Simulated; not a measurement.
**An elastic constant from a strain scan in Ta2N**

Method: DFT PBE, scalar-relativistic, plane waves, PAW. Cutoff 420 eV, Γ-centred 18×18×10 k-points, Gaussian smearing of 0.15 eV. Spin–orbit coupling is left out, which can shift energies with elements as heavy as these. No spin polarisation. Energies are free energies at this smearing, counted from the undisturbed cell; pressure is positive in compression.

The starting cell (relaxed at this level; it needn't be the usual structure):

```yaml
crystal:
  lattice:
    - [3.10114, 0.00000, 0.00000]
    - [-1.55057, 2.68567, 0.00000]
    - [0.00000, 0.00000, 4.88189]
  atoms:
    - { symbol: Ta, position: [0.66667, 0.33333, 0.74491] }
    - { symbol: Ta, position: [0.33333, 0.66667, 0.25509] }
    - { symbol: N, position: [0.00000, 0.00000, 0.00000] }
```

The cell is strained by ε times the Voigt pattern (0, 0, 0, 1, 0, 0) (xx, yy, zz, yz, xz, xy; engineering shear) with fractional coordinates fixed. The cell holds 3 atoms in V0 = 40.66 Å³. The stress column is τ = (1/V0) dE/dε, got from the stress tensor σ (compression positive) at each point as −det(1 + εP) σ : P(1 + εP)⁻¹, with P the pattern as a tensor.

| ε | ΔE (meV/atom) | τ (GPa) |
| --- | --- | --- |
| -0.0400 | 10.464 | -6.320 |
| -0.0200 | 2.556 | -3.058 |
| 0.0000 | 0.000 | 0.000 |
| 0.0100 | 0.618 | 1.465 |
| 0.0300 | 5.521 | 4.314 |
| 0.0400 | ? | ? |

Which combination of elastic constants does this scan measure, and how large is it?

For small ε, τ = τ0 + Kε with K = pᵀCp, which for this pattern is C44 in the Cartesian frame shown. The parabola through τ at ε = -0.0200, 0 and 0.0100 has slope K = 149 GPa at zero. The energies per cell, E = NΔE, of the same two points give K = 2[E(ε₊)/ε₊ − E(ε₋)/ε₋]/[(ε₊ − ε₋)V0] = 149 GPa, in agreement. These are clamped-ion values.

Predict the withheld row at ε = 0.0400 from the harmonic law, and compare.

ΔE = V0(τ0 ε + Kε²/2)/N = 10.058 meV/atom and τ = 5.94 GPa. The calculation gives 9.761 meV/atom and 5.71 GPa, a miss of 3.0 % of the harmonic energy, so the harmonic law still holds here.

Forces appear on the atoms along this scan, and letting them relax would lower the energy and soften the response. In a metal these slopes depend on the k mesh and the smearing.

Cost: 6 runs of about 3.8 core-minutes in all, on Intel Xeon Platinum 8259CL (Skylake/Cascade Lake) (shared hosts).